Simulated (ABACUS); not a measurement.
# GdO: single point with PBE

Crystal: GdO.

```
CELL_PARAMETERS angstrom
0.00000 2.70000 2.70000
2.70000 0.00000 2.70000
2.70000 2.70000 0.00000
ATOMIC_POSITIONS crystal
Gd 0.97275 0.01466 0.01049
O 0.75159 0.74571 0.76741
```

The cell isn't the ideal one: atoms moved at random, drawn with an rms of 0.05 Å.

```yaml
Program: ABACUS 3.10.1
Task: single point
Functional: PBE
Potentials_or_basis: PseudoDojo NC SR 0.4.1 PBE standard, lanthanides 3+ (f in core)
Cutoff: 1143 eV
Density_cutoff: 4572 eV
Basis: plane waves
k_mesh: 9 × 9 × 9
Occupations: fermi-dirac, width 0.05 eV
Spin: collinear spin, ferromagnetic start
Starting_moments: "[1.0, 1.0] μB"
```

The largest force is 0.229 eV/Å. The band gap on the k mesh is none (metal or under the smearing width), the net moment is 0.91 μB per cell and the absolute moment is 0.91 μB per cell.

Forces on the atoms (eV/Å):
```
Gd  -0.039  0.226  0.014
O    0.039 -0.226 -0.014
```

Levels at points of the mesh, in eV from the Fermi level:
Spin up:
```
           k point  band 5  band 6  band 7  band 8  band 9  band 10  band 11  band 12  band 13
(0.00, 0.00, 0.00)  -19.52   -5.92   -5.87   -5.73   -2.57     2.51     2.56     3.96     4.53
```
Spin down:
| k point | band 5 | band 6 | band 7 | band 8 | band 9 | band 10 | band 11 | band 12 |
| --- | --- | --- | --- | --- | --- | --- | --- | --- |
| (0.00, 0.00, 0.00) | -19.40 | -5.75 | -5.70 | -5.57 | -1.28 | 2.78 | 2.79 | 4.56 |

It took 3.1 min on 4 MPI ranks on Intel(R) Xeon(R) Platinum 8488C (Sapphire Rapids), on a shared host, peak memory 1 GiB a rank.

Caveat: all typed moments are zero, and the program then starts from 1 μB on every atom; spin-orbit coupling is left out, which moves the levels of the heavy elements; the 4f electrons are frozen in the core as for a trivalent ion, so they carry no moment and show no levels; a cell with one magnetic atom can't hold antiferromagnetic order, which such compounds often take. The state reached can hang on the start; a lower one may exist.
